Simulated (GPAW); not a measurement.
The system is CaC2.

```
Ca C
1.0
    -1.93430    1.93430    3.20211
     1.93430   -1.93430    3.20211
     1.93430    1.93430   -3.20211
Ca C
1 2
Direct
  0.00000 0.00000 0.00000
  0.40211 0.40211 0.00000
  0.59789 0.59789 0.00000
```

The cell comes from a database or a generator and needn't be the stable form of this composition.

```yaml
Program: GPAW 26.7.0
Task: relaxation of cell and atoms
Functional: PBEsol
Dispersion: D3
Potentials_or_basis: PAW data sets generated in the run's folder for this functional
Cutoff: 800 eV
Basis: pw
k_mesh: 6 × 6 × 6
Occupations: fermi-dirac, width 0.05 eV
Spin: no spin polarisation
```

At the start: pressure -1.9 GPa; volume 15.97 Å³/atom.

**Question.** Where does the relaxation end?

**Answer.** Over 12 steps the energy falls by 6.3 meV/atom and the volume is 15.22 Å³/atom (-4.7 %); space group I4/mmm (No. 139, to 0.05 Å).

Step by step:
| step | energy change (eV) | largest force (eV/Å) | pressure (GPa) | volume (Å³) |
| --- | --- | --- | --- | --- |
| 1 | 0.0000 | 0.6476 | -1.91 | 47.92 |
| 2 | -0.0009 | 0.7282 | -3.48 | 47.79 |
| 3 | -0.0068 | 0.1197 | -2.51 | 47.63 |
| 4 | -0.0113 | 0.2409 | -1.56 | 47.22 |
| 5 | -0.0163 | 0.3999 | -0.26 | 46.39 |
| 6 | -0.0177 | 0.1894 | 0.16 | 45.90 |
| 7 | -0.0181 | 0.0097 | 0.05 | 45.80 |
| 8 | -0.0183 | 0.0724 | -0.06 | 45.77 |
| 9 | -0.0186 | 0.1347 | -0.16 | 45.74 |
| 10 | -0.0188 | 0.1151 | -0.15 | 45.70 |
| 11 | -0.0189 | 0.0419 | -0.06 | 45.67 |
| 12 | -0.0189 | 0.0053 | -0.01 | 45.67 |

Final structure:
```
CELL_PARAMETERS angstrom
-1.89856 1.89856 3.16738
1.89856 -1.89856 3.16738
1.89856 1.89856 -3.16738
ATOMIC_POSITIONS crystal
Ca 0.00000 0.00000 0.00000
C 0.40054 0.40054 0.00000
C 0.59946 0.59946 0.00000
```

Caveat: the real-space grid changes only in steps as the cell moves.

Run time: a run of the PBEsol+D3 cell relaxation behind this (3 atoms in its input) took 3.8 min (wall time) on one thread of Arm Neoverse V2. The host was shared with other jobs, which can slow a run.
